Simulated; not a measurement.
# AgI: stress in a strained cell, part 2 of 2

AgI is deformed so: zz strain of +3 %. What stress and forces result, by LAPW, PAW and all-electron datasets made for the crystal?

DFT PBEsol; a database cell (COD). «Crystal datasets» are all-electron PAW datasets made for this crystal.

## (5) Datasets made for this crystal

The input, input.yaml:

```yaml
crystal:
  lattice:
    - [4.58, 0.0, 0.0]
    - [0.0, 4.58, 0.0]
    - [0.0, 0.0, 6.18]
  atoms:
    - { symbol: Ag, position: [0.0, 0.0, 0.0] }
    - { symbol: Ag, position: [0.5, 0.5, 0.0] }
    - { symbol: I, position: [0.5, 0.0, 0.3] }
    - { symbol: I, position: [0.0, 0.5, 0.7] }
kpoints:
  mp_grid: { grid: [5, 5, 4] }
scf:
  occupations: { method: fermi_dirac, width: 0.01 }
hamiltonian:
  xc: pbesol
  pseudopotentials: { kind: all_electron, datasets: crystal }
output:
  forces: true
  stress: true
  eigenvalues: true
  efg: { contact_densities: true }
```

Started as:

```bash
$ dft run input.yaml --threads 1 --pin off --max-ram 6144MiB --backend cpu --events-out ev --progress --plain --runs-dir out
```

Output:

```text
hamiltonian.pseudopotentials.datasets: crystal makes datasets for this crystal and solves the spheres of its atoms anew in each pass: cutoff 240.0 eV, the density's 960.0 eV; for an error of 0.50 meV an atom under PBE, 2.0 meV for the cell; an energy difference from a run of another recipe may be off by several times the error for the cell, under r2SCAN by more, where some 0.1 meV an atom stays at smaller errors; Ag in spheres of 1.376 Å, 11 of its electrons in bands, 8 on its site; I in spheres of 1.376 Å, 7 of its electrons in bands, 10 on its site; only band paths and densities of states list, in semicore columns, the levels of the semicore shells that are solved separately: 4s of Ag, 4p of Ag, 4d of I
Ag, I: output.efg is read without spin–orbit coupling, which moves field gradients at and beside such atoms by some per cent and up to a factor of two; PAW files take it under magnetization.noncollinear and magnetization.spin_orbit
Engine: dft
Pseudopotentials: kind: all_electron
Pseudopotential: Ag, paw, valence charge 19, recommended cutoff 240 eV (normal), Koelling and Harmon's equation, gaussian nucleus
Pseudopotential: I, paw, valence charge 17, recommended cutoff 240 eV (normal), Koelling and Harmon's equation, gaussian nucleus
Functional definition: PBEsol
  exchange = pbesol_x
  correlation = pbesol_c
Crystal: 4 atoms, lattice volume = 129.634 Å³
Basis set: ecut = 240 eV, 1067 PW (Γ), exchange–correlation on 48×48×64 points (8 copies of the dense FFT grid, shifted against one another)
Bands: 22, of which v1, the nominal top of the filled ones, is band 18 counted from 1 (17 counted from 0)
Symmetry: 16 space group operations
Space group: P4/nmm (ITA 129), of the structure as read, at distance tolerance 5.1e-5 Å
k-points: 18 of 100
Non-local potential: Ag, projectors of the file, l = 0: 1, l = 1: 1, l = 2: 2
Non-local potential: I, projectors of the file, l = 0: 1, l = 1: 1
PAW form: soft (Blöchl's): semilocal exchange-correlation on the pseudo side does not see the compensation charge
PAW one-centre angular grid: Ag, 590 points (default); XC on its mesh's 1875 points in the sphere
PAW one-centre angular grid: I, 110 points (default); XC on its mesh's 1859 points in the sphere
Initial density: superposition of atomic densities (neutral atoms: chi_scale 0, normalization atom)
Initial wavefunctions: pseudopotential atomic-orbital guess
Functional: x = pbesol(κ = 0.804, μ = 0.12345679012345678), c = pbesol(β = 0.046)
iter 1 solved again at ethr=3.28e-3 eV; its pass at ethr=1.00e-1 eV (dr2=1.18e0 eV) is discarded
SCF iter   1: F=—  HF=-676299.495762 eV  |F-HF|=—  |Δ(HF+E_count)|=         —  Δρ=2.25e-2  dr2=1.04e0  ethr=3.28e-3  ⟨swp⟩=4.6  Hψ=2148  notcnv=0
preconditioner: auto → Resta (q_TF=auto, 2.204 Å⁻¹)  ε∞=7.7  [insulator: Δε(μ)=1.034 eV  Ē_g=7.550 eV  σ=0.010 eV  W_gap=1.00  n_scr=28 (ndim 8)  ℏωp=19.6 eV  f_vac=0.012  D(μ)=0.00/eV (n_scr^D=0)  ε∞_Penn≈7.7]
SCF iter   2: F=—  HF=-676299.256770 eV  |F-HF|=—  |Δ(HF+E_count)|=   2.39e-1  Δρ=7.70e-3  dr2=1.08e-1  ethr=2.89e-3  ⟨swp⟩=3.0  Hψ=870  notcnv=0
SCF iter   3: F=—  HF=-676299.222111 eV  |F-HF|=—  |Δ(HF+E_count)|=   3.47e-2  Δρ=3.62e-3  dr2=2.10e-2  ethr=2.99e-4  ⟨swp⟩=3.6  Hψ=1043  notcnv=0  defer=4
SCF iter   4: F=—  HF=-676299.224606 eV  |F-HF|=—  |Δ(HF+E_count)|=   2.50e-3  Δρ=2.12e-3  dr2=5.00e-3  ethr=5.83e-5  ⟨swp⟩=3.4  Hψ=1109  notcnv=0  defer=4
SCF iter   5: F=—  HF=-676299.225552 eV  |F-HF|=—  |Δ(HF+E_count)|=   9.45e-4  Δρ=1.03e-3  dr2=1.23e-3  ethr=1.39e-5  ⟨swp⟩=2.3  Hψ=798  notcnv=0  defer=5
iter 6 solved again at ethr=1.53e-7 eV; its pass at ethr=3.43e-6 eV (dr2=5.51e-5 eV) is discarded
SCF iter   6: F=—  HF=-676299.225561 eV  |F-HF|=—  |Δ(HF+E_count)|=   8.82e-6  Δρ=1.90e-4  dr2=5.51e-5  ethr=1.53e-7  ⟨swp⟩=3.1  Hψ=1785  notcnv=0  defer=2
SCF iter   7: F=—  HF=-676299.225610 eV  |F-HF|=—  |Δ(HF+E_count)|=   4.94e-5  Δρ=9.69e-5  dr2=1.29e-5  ethr=1.53e-7  ⟨swp⟩=2.7  Hψ=740  notcnv=0  defer=2
SCF iter   8: F=—  HF=-676299.225618 eV  |F-HF|=—  |Δ(HF+E_count)|=   7.66e-6  Δρ=2.39e-5  dr2=1.13e-6  ethr=3.58e-8  ⟨swp⟩=3.2  Hψ=843  notcnv=0  defer=3
SCF iter   9: F=—  HF=-676299.225619 eV  |F-HF|=—  |Δ(HF+E_count)|=   1.06e-6  Δρ=1.14e-5  dr2=3.06e-7  ethr=3.13e-9  ⟨swp⟩=3.2  Hψ=932  notcnv=0  defer=3
SCF iter  10: F=-676299.225619 eV  HF=-676299.225619 eV  |F-HF|=2.84e-8  |Δ(HF+E_count)|=   1.92e-7  Δρ=3.07e-6  dr2=2.36e-8  ethr=8.50e-10  ⟨swp⟩=3.2  Hψ=832  notcnv=0  defer=3
SCF 1 converged in 10 iterations: F = -676299.225618 eV  dr2 = 2.36e-8
  Residual-converged pass: ⟨swp⟩=3.9  Hψ=1047  notcnv=0  max |occ|·‖R‖ = 6.6e-6 eV (tolerance 6.7e-6 eV)  dr2=2.42e-8  dr2_onsite=6.44e-9  max |Δocc| = 0.0e0
SCF converged after 10 iterations
Free energy (F): -676299.225618 eV
Harris-Foulkes:  -676299.225618 eV  (|F-HF|=2.84e-8)
Internal energy: -676299.225618 eV  (E = F + TS)
E sigma→0 (E₀):  -676299.225618 eV
Past the cutoff: the bands carry plane waves up to 1.75 times it, of which those up to 1.5 times it add -0.000338 eV an atom, each by itself; the spheres take 0.000442 eV an atom off the energy for waves past 1.75 times it
By the cutoff:   a pressure is off by up to 0.007 GPa (1.2 times the spheres' own share and the shells' term, over an atom's volume, and 0.004 GPa: a bound that held against runs at twice the plane waves)
Past the cutoffs: a stress includes 0.0015 GPa for waves and charges beyond them, in addition to the slope of what the spheres take
In the spheres:  the bands' charges fall short by 9.7e-7 e at most (sound up to 1e-3), those of shells solved beside the bands by 1.8e-7 e (sound up to 5e-4)
Fermi energy:    9.185526 eV
--- Per-component energies (eV) ---
  The terms above E_closure are by the made datasets' own strengths, without shells solved beside the bands.
--- Forces (eV/Å), atoms counted from 1 ---
  atom   1  Ag    -0.00000000     0.00000000     0.00000000
  atom   2  Ag     0.00000000     0.00000000    -0.00000000
  atom   3  I     -0.00000000     0.00000000    -0.68399159
  atom   4  I      0.00000000     0.00000000     0.68399159
  max |Σ_I F_I| component: 1.11e-16 eV/Å
--- Stress (GPa, compression-positive) ---
       -3.159511       0.000000      -0.000000
        0.000000      -3.159511       0.000000
       -0.000000       0.000000      -2.920441
  P = ⅓ Tr σ = -3.0798 GPa (-30.798 kbar)
  It holds what live shells' own plane waves past their cutoff add
--- PAW observables at the nuclei: V_zz in 10²¹ V/m², potentials from the cell's mean, atoms counted from 1 ---
  atom   1  Ag V_zz =    -0.839054   η = 0.0000   by run symmetry: allowed
            electrostatic potential = -7472.301821 V   contact ρ = 946947.501327 e/Å³
  atom   2  Ag V_zz =    -0.839054   η = 0.0000   by run symmetry: allowed
            electrostatic potential = -7472.301821 V   contact ρ = 946947.501327 e/Å³
  atom   3  I  V_zz =   +14.020511   η = 0.0000   by run symmetry: allowed
            electrostatic potential = -8886.071148 V   contact ρ = 1601485.659617 e/Å³
  atom   4  I  V_zz =   +14.020511   η = 0.0000   by run symmetry: allowed
            electrostatic potential = -8886.071148 V   contact ρ = 1601485.659617 e/Å³
--- Band table (eV; the first three rows and the last of 18) ---
  k-point 0: bands = ["-4.0188", "-3.4453", "3.9928", "4.5535", "4.6471", "4.6471", "4.7962", "5.3247", "5.3247", "5.8082", "5.9595", "6.0440", "6.4517", "6.8369", "6.8369", "7.8403", "8.5938", "8.5938", "9.7703", "12.0870"]
  k-point 1: bands = ["-3.9515", "-3.5215", "4.0476", "4.4654", "4.5759", "4.5759", "4.7964", "5.3864", "5.3864", "5.8176", "5.9754", "6.0440", "6.4517", "7.0322", "7.0322", "7.5752", "8.3202", "8.3202", "10.5534", "12.2428"]
  k-point 2: bands = ["-3.8427", "-3.6393", "4.1622", "4.3181", "4.5169", "4.5169", "4.7967", "5.4334", "5.4334", "5.8272", "5.9768", "6.0439", "6.4517", "7.3757", "7.3757", "7.4174", "7.9062", "7.9062", "11.6416", "12.5039"]
  k-point 17: bands = ["-3.5683", "-3.5458", "4.4082", "4.5903", "4.9187", "4.9899", "5.0091", "5.1153", "5.3713", "5.3856", "5.7587", "5.8493", "5.9196", "6.0112", "6.4006", "6.9449", "7.0909", "7.5677", "12.3878", "12.8949"]
```

It took 10 s on 1 thread of Intel Xeon Platinum 8488C (Sapphire Rapids), shared host; peak memory 0.59 GiB.

Result: pressure -3.08 GPa; gap on the k mesh 1.18 eV; largest force 0.684 eV/Å; Vzz Ag1 -0.84 (η = 0.00), I3 14.02 (η = 0.00) (10²¹ V/m²).

## (6) Side by side

Stress (GPa, compression positive):

```
          method     xx     yy     zz    yz    xz    xy
            LAPW  -3.16  -3.16  -2.92  0.00  0.00  0.00
             PAW  -3.16  -3.16  -2.93  0.00  0.00  0.00
crystal datasets  -3.16  -3.16  -2.92  0.00  0.00  0.00
```

Forces (eV/Å):

```
atom  LAPW x  LAPW y  LAPW z  PAW x  PAW y   PAW z  crystal datasets x  crystal datasets y  crystal datasets z
 Ag1   0.000   0.000   0.000  0.000  0.000   0.000               0.000               0.000               0.000
 Ag2   0.000   0.000   0.000  0.000  0.000   0.000               0.000               0.000               0.000
  I3   0.000   0.000  -0.684  0.000  0.000  -0.686               0.000               0.000              -0.684
  I4   0.000   0.000   0.684  0.000  0.000   0.686               0.000               0.000               0.684
```

| method | pressure (GPa) | gap on the k mesh (eV) | largest force (eV/Å) | Vzz Ag1 (10²¹ V/m²) | Vzz I3 (10²¹ V/m²) | SCF cycles, all passes |
| --- | --- | --- | --- | --- | --- | --- |
| LAPW | -3.08 | 1.18 | 0.684 | – | – | 9 |
| PAW | -3.09 | 1.18 | 0.686 | -0.85 | 13.91 | 7 |
| crystal datasets | -3.08 | 1.18 | 0.684 | -0.84 | 14.02 | 10 |

## (7) What came out

What follows sums up all 2 parts.

| quantity | value |
| --- | --- |
| pressure | LAPW -3.08, PAW -3.09, crystal datasets -3.08 GPa |
| largest shear or deviatoric stress (LAPW) | 0.16 GPa |

**Reading.** The largest part of the stress beyond the pressure is 0.16 GPa in size, in the zz component; the atoms are carried along and not relaxed. No run of the undeformed cell stands beside it, so the pressure holds what the given cell had before the change. Crystal datasets: stress within 0.01 GPa of LAPW, forces within 1 meV/Å. Spin-orbit coupling is left out, though the cell holds I; in elements this heavy it can shift bands and gaps by tenths of an eV.

These are semilocal Kohn-Sham gaps, which aren't the measured quantity. Such gaps usually fall short of the measured ones; spin-orbit coupling, left out here, narrows gaps with I, so the two errors partly cancel.
